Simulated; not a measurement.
# Li (Im-3m): a series of runs

Runs on Li. Level: PBEsol. Tasks: relaxation of cell and atoms.

All numbers are computed with an electronic-structure code; they aren't measurements. Logs are shortened: lines on timing, memory, paths and dates and some standing lists are left out, and cuts for length are marked.

**1. Starting point**

Symmetry: Im-3m, No. 229, cubic system. The conventional cell has a = 3.509 Å, b = 3.509 Å, c = 3.509 Å, α = 90.00°, β = 90.00°, γ = 90.00°. Li (site symmetry m-3m) is surrounded by 8 Li at 3.04 Å.

**2. Relaxation of cell and atoms, PBEsol, target pressure 20 GPa, at which the enthalpy is minimised**

The input, input.yaml:

```yaml
crystal:
  lattice:
    - [-1.75465, 1.75465, 1.75465]
    - [1.75465, -1.75465, 1.75465]
    - [1.75465, 1.75465, -1.75465]
  atoms:
    - { symbol: Li, position: [0.0, 0.0, 0.0] }
kpoints:
  mp_grid: { grid: [11, 11, 11] }
scf:
  occupations: { method: fermi_dirac, width: 0.05 }
hamiltonian:
  xc: pbesol
  pseudopotentials: { kind: all_electron, lapw: { basis_error: 0.001 } }
output:
  forces: true
  stress: true
relax:
  f_tol: 0.005
  max_steps: 60
  cell: { p_target: 20 }
```

Potentials or basis: all-electron LAPW, scalar-relativistic.

The run is started by

```console
$ dft run input.yaml --threads 1 --pin off --max-ram 3072MiB --backend cpu --events-out ev --progress --plain --runs-dir out
```

The program printed:

```text
Warning: RAYON_NUM_THREADS=1 ignored (pool sized by the plan → 1); use --threads N
The last accepted step is kept in <dir> (removed where the run ends without a failure and the disk answers)
LAPW: plane waves up to 4.421 Å⁻¹, error target 1.0e-3 eV per atom; small_component_spin mean_spin; Li in spheres of 1.474 Å, 3 of its electrons in bands, Dirac shells [] (how accurate: hamiltonian.pseudopotentials.lapw.basis_error, Limitations)
Engine: dft, x86_64-unknown-linux-gnu
Pseudopotentials: kind: all_electron
Pseudopotential: Li, LAPW, valence charge 3, lapw/all_electron/scalar/gaussian/Li, Koelling and Harmon's equation, gaussian nucleus
Functional definition: PBEsol
  exchange = pbesol_x
  correlation = pbesol_c
Crystal: 1 atoms, lattice volume = 21.609 Å³
Basis set: ecut = 74.46383637159765 eV, 43 PW (Γ), exchange–correlation at level 2
Bands: 6, of which v1, the nominal top of the filled ones, is band 2 counted from 1 (1 counted from 0)
Symmetry: 48 space group operations
Space group: Im-3m (ITA 229), of the structure as read, at distance tolerance 2.8e-5 Å
k-points: 56 of 1331
Non-local potential: Li, projectors of the file, none
Initial density: superposition of atomic densities (chi_scale 0.1, normalization cell)
Initial wavefunctions: plane waves of lowest kinetic energy (no species holds an atomic orbital)
Functional: x = pbesol(κ = 0.804, μ = 0.12345679012345678), c = pbesol(β = 0.046)
iter 1 solved again at ethr=2.01e-5 eV; its pass at ethr=1.00e-1 eV (dr2=6.04e-4 eV) is discarded
SCF iter   1: F=—  HF=-203.001530 eV  |F-HF|=—  |Δ(HF+E_count)|=         —  Δρ=1.70e-3  dr2=6.06e-4  ethr=2.01e-5  ⟨swp⟩=3.8  Hψ=2759  notcnv=0
preconditioner: auto → none  [metal: Δε(μ)=0.043 eV  Ē_g=10.264 eV  σ=0.050 eV  W_gap=0.21  n_scr=0 (ndim 8)  ℏωp=8.0 eV  f_vac=0.000  D(μ)=0.47/eV (n_scr^D=0)]
SCF iter   2: F=—  HF=-203.000673 eV  |F-HF|=—  |Δ(HF+E_count)|=   8.57e-4  Δρ=8.37e-4  dr2=1.47e-4  ethr=2.01e-5  ⟨swp⟩=2.0  Hψ=929  notcnv=0
iter 3 solved again at ethr=1.07e-8 eV; its pass at ethr=4.88e-6 eV (dr2=3.22e-7 eV) is discarded
SCF iter   3: F=—  HF=-203.000509 eV  |F-HF|=—  |Δ(HF+E_count)|=   1.64e-4  Δρ=3.92e-5  dr2=3.22e-7  ethr=1.07e-8  ⟨swp⟩=2.0  Hψ=1580  notcnv=0
SCF iter   4: F=-203.000509 eV  HF=-203.000509 eV  |F-HF|=7.44e-10  |Δ(HF+E_count)|=   1.21e-8  Δρ=7.23e-7  dr2=1.10e-10  ethr=1.07e-8  ⟨swp⟩=2.0  Hψ=929  notcnv=0
SCF 1 converged in 4 iterations: F = -203.000509 eV  dr2 = 1.10e-10
relax step   1: F+E_penalty+E_count = -203.00050935 eV  Δ(F+E_penalty+E_count) = +0.000e0 eV  max|allowed force component| = 0.000e0 eV/Å  Δτ_max = 0.0000 Å  P = -0.813 GPa  Ω = 21.609 Å³  (4 SCF iters, accepted)
Crystal: 1 atoms, lattice volume = 18.643 Å³
Basis set: ecut = 82.16525892465529 eV, 43 PW (Γ), exchange–correlation at level 2
Initial density: handed on by an earlier stage of this run
Initial wavefunctions: those handed on with the density
iter 1 solved again at ethr=8.11e-8 eV; its pass at ethr=1.00e-1 eV (dr2=2.43e-6 eV) is discarded
SCF iter   1: F=—  HF=-202.998222 eV  |F-HF|=—  |Δ(HF+E_count)|=         —  Δρ=1.32e-4  dr2=2.74e-6  ethr=8.11e-8  ⟨swp⟩=5.4  Hψ=2700  notcnv=0
preconditioner: auto → none  [insulator: Δε(μ)=0.208 eV  Ē_g=11.282 eV  σ=0.050 eV  W_gap=0.60  n_scr=0 (ndim 8)  ℏωp=8.6 eV  f_vac=0.000  D(μ)=0.49/eV (n_scr^D=0)  ε∞_Penn≈1.6]
SCF iter   2: F=—  HF=-202.998217 eV  |F-HF|=—  |Δ(HF+E_count)|=   4.95e-6  Δρ=6.24e-5  dr2=6.09e-7  ethr=8.11e-8  ⟨swp⟩=2.0  Hψ=928  notcnv=0
iter 3 solved again at ethr=1.30e-11 eV; its pass at ethr=2.03e-8 eV (dr2=3.89e-10 eV) is discarded
SCF iter   3: F=-202.998216 eV  HF=-202.998216 eV  |F-HF|=1.60e-9  |Δ(HF+E_count)|=   1.03e-6  Δρ=1.57e-6  dr2=3.90e-10  ethr=1.30e-11  ⟨swp⟩=2.6  Hψ=1611  notcnv=0
SCF 2 converged in 3 iterations: F = -202.998216 eV  dr2 = 3.90e-10
relax step   2: F+E_penalty+E_count = -202.99821600 eV  Δ(F+E_penalty+E_count) = +2.293e-3 eV  max|allowed force component| = 0.000e0 eV/Å  Δτ_max = 0.0000 Å  P = +1.282 GPa  Ω = 18.643 Å³  (3 SCF iters, accepted)
Crystal: 1 atoms, lattice volume = 15.923 Å³
Basis set: ecut = 91.27400068034113 eV, 43 PW (Γ), exchange–correlation at level 2
iter 1 solved again at ethr=4.99e-7 eV; its pass at ethr=1.00e-1 eV (dr2=1.50e-5 eV) is discarded
SCF iter   1: F=—  HF=-202.948982 eV  |F-HF|=—  |Δ(HF+E_count)|=         —  Δρ=3.49e-4  dr2=1.52e-5  ethr=4.99e-7  ⟨swp⟩=5.1  Hψ=2587  notcnv=0
preconditioner: auto → none  [insulator: Δε(μ)=0.191 eV  Ē_g=12.483 eV  σ=0.050 eV  W_gap=0.60  n_scr=0 (ndim 8)  ℏωp=9.3 eV  f_vac=0.000  D(μ)=0.49/eV (n_scr^D=0)  ε∞_Penn≈1.6]
SCF iter   2: F=—  HF=-202.948971 eV  |F-HF|=—  |Δ(HF+E_count)|=   1.05e-5  Δρ=1.71e-4  dr2=3.65e-6  ethr=4.99e-7  ⟨swp⟩=2.0  Hψ=903  notcnv=0
iter 3 solved again at ethr=2.06e-12 eV; its pass at ethr=1.22e-7 eV (dr2=6.19e-11 eV) is discarded
SCF iter   3: F=-202.948969 eV  HF=-202.948969 eV  |F-HF|=1.25e-9  |Δ(HF+E_count)|=   2.38e-6  Δρ=7.77e-7  dr2=6.33e-11  ethr=2.06e-12  ⟨swp⟩=2.8  Hψ=1596  notcnv=0
SCF 3 converged in 3 iterations: F = -202.948969 eV  dr2 = 6.33e-11
relax step   3: F+E_penalty+E_count = -202.94896911 eV  Δ(F+E_penalty+E_count) = +4.925e-2 eV  max|allowed force component| = 0.000e0 eV/Å  Δτ_max = 0.0000 Å  P = +4.897 GPa  Ω = 15.923 Å³  (3 SCF iters, accepted)
Crystal: 1 atoms, lattice volume = 13.482 Å³
Basis set: ecut = 101.98584494840902 eV, 43 PW (Γ), exchange–correlation at level 2
iter 1 solved again at ethr=1.28e-6 eV; its pass at ethr=1.00e-1 eV (dr2=3.84e-5 eV) is discarded
SCF iter   1: F=—  HF=-202.832802 eV  |F-HF|=—  |Δ(HF+E_count)|=         —  Δρ=6.35e-4  dr2=3.83e-5  ethr=1.28e-6  ⟨swp⟩=4.9  Hψ=2538  notcnv=0
preconditioner: auto → none  [insulator: Δε(μ)=0.156 eV  Ē_g=13.874 eV  σ=0.050 eV  W_gap=0.55  n_scr=0 (ndim 8)  ℏωp=10.1 eV  f_vac=0.000  D(μ)=0.51/eV (n_scr^D=0)  ε∞_Penn≈1.5]
SCF iter   2: F=—  HF=-202.832794 eV  |F-HF|=—  |Δ(HF+E_count)|=   8.14e-6  Δρ=3.15e-4  dr2=9.43e-6  ethr=1.28e-6  ⟨swp⟩=2.0  Hψ=880  notcnv=0
iter 3 solved again at ethr=1.00e-12 eV; its pass at ethr=3.14e-7 eV (dr2=1.67e-11 eV) is discarded
SCF iter   3: F=-202.832793 eV  HF=-202.832793 eV  |F-HF|=1.47e-9  |Δ(HF+E_count)|=   9.56e-7  Δρ=4.91e-7  dr2=1.57e-11  ethr=1.00e-12  ⟨swp⟩=3.2  Hψ=1603  notcnv=0
SCF 4 converged in 3 iterations: F = -202.832793 eV  dr2 = 1.57e-11
relax step   4: F+E_penalty+E_count = -202.83279321 eV  Δ(F+E_penalty+E_count) = +1.162e-1 eV  max|allowed force component| = 0.000e0 eV/Å  Δτ_max = 0.0000 Å  P = +10.985 GPa  Ω = 13.482 Å³  (3 SCF iters, accepted)
Crystal: 1 atoms, lattice volume = 11.303 Å³
Basis set: ecut = 114.7002939735069 eV, 43 PW (Γ), exchange–correlation at level 2
iter 1 solved again at ethr=2.33e-6 eV; its pass at ethr=1.00e-1 eV (dr2=6.99e-5 eV) is discarded
SCF iter   1: F=—  HF=-202.621252 eV  |F-HF|=—  |Δ(HF+E_count)|=         —  Δρ=9.86e-4  dr2=6.90e-5  ethr=2.33e-6  ⟨swp⟩=4.8  Hψ=2495  notcnv=0
preconditioner: auto → none  [metal: Δε(μ)=0.106 eV  Ē_g=15.495 eV  σ=0.050 eV  W_gap=0.45  n_scr=0 (ndim 8)  ℏωp=11.0 eV  f_vac=0.000  D(μ)=0.59/eV (n_scr^D=0)]
SCF iter   2: F=—  HF=-202.621258 eV  |F-HF|=—  |Δ(HF+E_count)|=   5.99e-6  Δρ=4.93e-4  dr2=1.73e-5  ethr=2.30e-6  ⟨swp⟩=2.0  Hψ=860  notcnv=0
iter 3 solved again at ethr=2.09e-12 eV; its pass at ethr=5.75e-7 eV (dr2=6.28e-11 eV) is discarded
SCF iter   3: F=-202.621262 eV  HF=-202.621262 eV  |F-HF|=2.64e-9  |Δ(HF+E_count)|=   4.26e-6  Δρ=9.71e-7  dr2=6.38e-11  ethr=2.09e-12  ⟨swp⟩=3.2  Hψ=1594  notcnv=0
SCF 5 converged in 3 iterations: F = -202.621262 eV  dr2 = 6.38e-11
relax step   5: F+E_penalty+E_count = -202.62126222 eV  Δ(F+E_penalty+E_count) = +2.115e-1 eV  max|allowed force component| = 0.000e0 eV/Å  Δτ_max = 0.0000 Å  P = +21.213 GPa  Ω = 11.303 Å³  (3 SCF iters, accepted)
Crystal: 1 atoms, lattice volume = 11.501 Å³
Basis set: ecut = 113.38148730339802 eV, 43 PW (Γ), exchange–correlation at level 2
iter 1 solved again at ethr=2.84e-8 eV; its pass at ethr=1.00e-1 eV (dr2=8.52e-7 eV) is discarded
SCF iter   1: F=—  HF=-202.646684 eV  |F-HF|=—  |Δ(HF+E_count)|=         —  Δρ=1.00e-4  dr2=7.33e-7  ethr=2.84e-8  ⟨swp⟩=4.9  Hψ=2473  notcnv=0
preconditioner: auto → none  [metal: Δε(μ)=0.112 eV  Ē_g=15.329 eV  σ=0.050 eV  W_gap=0.46  n_scr=0 (ndim 8)  ℏωp=10.9 eV  f_vac=0.000  D(μ)=0.58/eV (n_scr^D=0)]
SCF iter   2: F=—  HF=-202.646684 eV  |F-HF|=—  |Δ(HF+E_count)|=   7.33e-8  Δρ=5.01e-5  dr2=1.84e-7  ethr=2.44e-8  ⟨swp⟩=2.0  Hψ=865  notcnv=0
iter 3 solved again at ethr=1.00e-12 eV; its pass at ethr=6.13e-9 eV (dr2=1.60e-12 eV) is discarded
SCF iter   3: F=-202.646684 eV  HF=-202.646684 eV  |F-HF|=3.42e-11  |Δ(HF+E_count)|=   1.26e-9  Δρ=1.51e-7  dr2=1.65e-12  ethr=1.00e-12  ⟨swp⟩=2.5  Hψ=1541  notcnv=0
SCF 6 converged in 3 iterations: F = -202.646684 eV  dr2 = 1.65e-12
relax step   6: F+E_penalty+E_count = -202.64668433 eV  Δ(F+E_penalty+E_count) = -2.542e-2 eV  max|allowed force component| = 0.000e0 eV/Å  Δτ_max = 0.0000 Å  P = +19.986 GPa  Ω = 11.501 Å³  (3 SCF iters, accepted)
iter 1 solved again at ethr=1.00e-12 eV; its pass at ethr=1.00e-1 eV (dr2=1.96e-12 eV) is discarded
SCF iter   1: F=—  HF=-202.646686 eV  |F-HF|=—  |Δ(HF+E_count)|=         —  Δρ=1.70e-7  dr2=2.02e-12  ethr=1.00e-12  ⟨swp⟩=4.4  Hψ=2271  notcnv=0
SCF iter   2: F=-202.646686 eV  HF=-202.646686 eV  |F-HF|=1.04e-9  |Δ(HF+E_count)|=   5.88e-8  Δρ=6.50e-8  dr2=3.10e-13  ethr=1.00e-12  ⟨swp⟩=2.7  Hψ=902  notcnv=0
SCF 7 converged in 2 iterations: F = -202.646686 eV  dr2 = 3.10e-13
relax step   7: F+E_penalty+E_count = -202.64668601 eV  Δ(F+E_penalty+E_count) = -1.686e-6 eV  max|allowed force component| = 0.000e0 eV/Å  Δτ_max = 0.0000 Å  P = +19.987 GPa  Ω = 11.501 Å³  stress off target by 1.34e-2 GPa  SCF on the basis re-selected at this cell (its energy is not comparable with the rows above)  (2 SCF iters)
basis re-selected at this cell: Δ(F+E_penalty+E_count) = -1.686e-6 eV, ΔP = +0.000 GPa vs the last step (what re-selecting the basis moved, after the strain that the cell walked since its last selection, with what the two solves' SCF thresholds leave and, on support functions, any second-order correction that the steps lacked; it is no measure of the basis error at this ecutwfc). This SCF's stress stands 1.34e-2 GPa from its target on what of the cell is left free (relax.cell.stress_tol is 5.00e-2 GPa) and its largest allowed force component is 0.00e0 eV/Å (relax.f_tol is 5.00e-3 eV/Å): within both
SCF converged after 2 iterations
Free energy (F): -202.646686 eV
Harris-Foulkes:  -202.646686 eV  (|F-HF|=1.04e-9)
Internal energy: -202.642349 eV  (E = F + TS)
E sigma→0 (E₀):  -202.644517 eV
Entropy (-TS):   -0.004337 eV (-4.337 meV/atom)
Fermi energy:    3.172575 eV
--- Per-component energies (eV) ---
  E_band       = -82.280212
  E_kinetic    = 204.977631
  E_xc         = -50.141788
  E_electrostatic = -357.478192  (all electrons and nuclei)
  E_smearing   = -0.004337  (= −TS)
  E_closure    = 0.000000  (closes the sum)
  E_atoms      = -201.032689  (free atoms, spherical and without spin; not in F)
  Σ components = -202.646686   (vs F -202.646686, Δ=0.00e0)
  Basis errors (estimates in eV, not in F): energy 9.9e-4 per atom: plane waves 9.9e-4 (7.1e-4 summed), levels above the bands 6.2e-111, relativity 9.7e-10, radial functions 5.1e-6, core shells 0.0e0; eigenvalues (radial functions only) 7.2e-4; not estimated: angular momenta, meshes, grids; target (lapw.basis_error) 1.0e-3; muffin-tin radii Li 1.195 Å
--- Forces (eV/Å), atoms counted from 1 ---
  atom   1  Li    -0.00000000    -0.00000000     0.00000000
  max |Σ_I F_I| component: 1.64e-32 eV/Å
--- Stress (GPa, compression-positive) ---
       19.986588       0.000000      -0.000000
        0.000000      19.986588       0.000000
       -0.000000       0.000000      19.986588
  P = ⅓ Tr σ = 19.9866 GPa (199.866 kbar)
--- Relaxed structure (6 steps of the walk, 6 accepted, 1 SCFs on fresh bases) ---
  F+E_penalty+E_count = -202.64668601 eV   max|allowed force component| = 0.000e0 eV/Å   (the final SCF, on the basis selected at the relaxed cell)
  cell:  # Å, volume = 11.5010 Å³
    - [-1.421975551710361, 1.421975551710361, 1.421975551710361]
    - [1.421975551710361, -1.421975551710361, 1.421975551710361]
    - [1.421975551710361, 1.421975551710361, -1.421975551710361]
  atoms:
    - { symbol: Li, position: [0.0, 0.0, 0.0] }
```

Run time: 18 s. Hardware: 1 thread of Intel Xeon at 2.50GHz (Skylake/Cascade Lake), shared host; peak memory 0.21 GiB.

Results:

```yaml
Free_energy: -202.6467 eV
Relaxed_volume: 11.50 Å³/atom
Relaxed_cell: a = 2.463 Å, b = 2.463 Å, c = 2.463 Å, α = 109.47°, β = 109.47°, γ = 109.47°
Space_group_after_relaxing_to_0.05_Å: Im-3m (No. 229)
Energy_change_on_relaxing_the_enthalpy_is_what_falls: +353.8 meV/atom
Ionic_steps: 7
Pressure_after_relaxing: 20.0 GPa
```

The path:
```
step  energy change (eV)  largest force (eV/Å)  volume (Å³)
   1              0.0000                0.0000        21.61
   2              0.0023                0.0000        18.64
   3              0.0515                0.0000        15.92
   4              0.1677                0.0000        13.48
   5              0.3792                0.0000        11.30
   6              0.3538                0.0000        11.50
   7              0.3538                0.0000        11.50
```

Final structure:
```cif
data_structure
_symmetry_space_group_name_H-M 'P 1'
_symmetry_Int_Tables_number 1
_cell_length_a 2.4629
_cell_length_b 2.4629
_cell_length_c 2.4629
_cell_angle_alpha 109.471
_cell_angle_beta 109.471
_cell_angle_gamma 109.471
_cell_volume 11.50
loop_
_atom_site_label
_atom_site_type_symbol
_atom_site_fract_x
_atom_site_fract_y
_atom_site_fract_z
_atom_site_occupancy
Li1 Li 0.00000 0.00000 0.00000 1
```

Caveat: the volume moved by over 15 %.

**3. Relaxation of cell and atoms, PBEsol, target pressure 30 GPa, at which the enthalpy is minimised**

input.yaml, as its differences from that of step 2:

```diff
@@ -20,2 +20,2 @@
   max_steps: 60
-  cell: { p_target: 20 }
+  cell: { p_target: 30 }
```

Potentials or basis: all-electron LAPW, scalar-relativistic.

The run is started by

```console
$ dft run input.yaml --threads 1 --pin off --max-ram 3072MiB --backend cpu --events-out ev --progress --plain --runs-dir out
```

It used 15 s of CPU time on 1 thread of Intel(R) Xeon(R) Processor @ 2.50GHz (Skylake/Cascade Lake), on a shared host, which was overloaded at the time.

It converged, with:

```yaml
Free_energy: -202.4417 eV
Relaxed_volume: 10.16 Å³/atom
Relaxed_cell: a = 2.364 Å, b = 2.364 Å, c = 2.364 Å, α = 109.47°, β = 109.47°, γ = 109.47°
Space_group_after_relaxing_to_0.05_Å: Im-3m (No. 229)
Energy_change_on_relaxing_the_enthalpy_is_what_falls: +558.9 meV/atom
Ionic_steps: 8
Pressure_after_relaxing: 30.0 GPa
Band_gap_on_the_k_mesh: none (metal or under the smearing width)
```

The path:
```
step  energy change (eV)  largest force (eV/Å)  volume (Å³)
   1              0.0000                0.0000        21.61
   2              0.0026                0.0000        18.60
   3              0.0527                0.0000        15.88
   4              0.1701                0.0000        13.45
   5              0.3833                0.0000        11.27
   6              0.5911                0.0000        10.00
   7              0.5595                0.0000        10.16
   8              0.5589                0.0000        10.16
```

Final structure:
```xyz
1
Lattice="-1.3646 1.3646 1.3646 1.3646 -1.3646 1.3646 1.3646 1.3646 -1.3646" Properties=species:S:1:pos:R:3 pbc="T T T"
Li    0.0000    0.0000    0.0000
```

Levels at points of the mesh, in eV from the Fermi level:
```
           k point  band 1  band 2  band 3  band 4  band 5  band 6
(0.00, 0.00, 0.00)  -45.18   -4.11   23.78   23.78   23.78   30.21
```

Caveat: the volume moved by over 15 %.
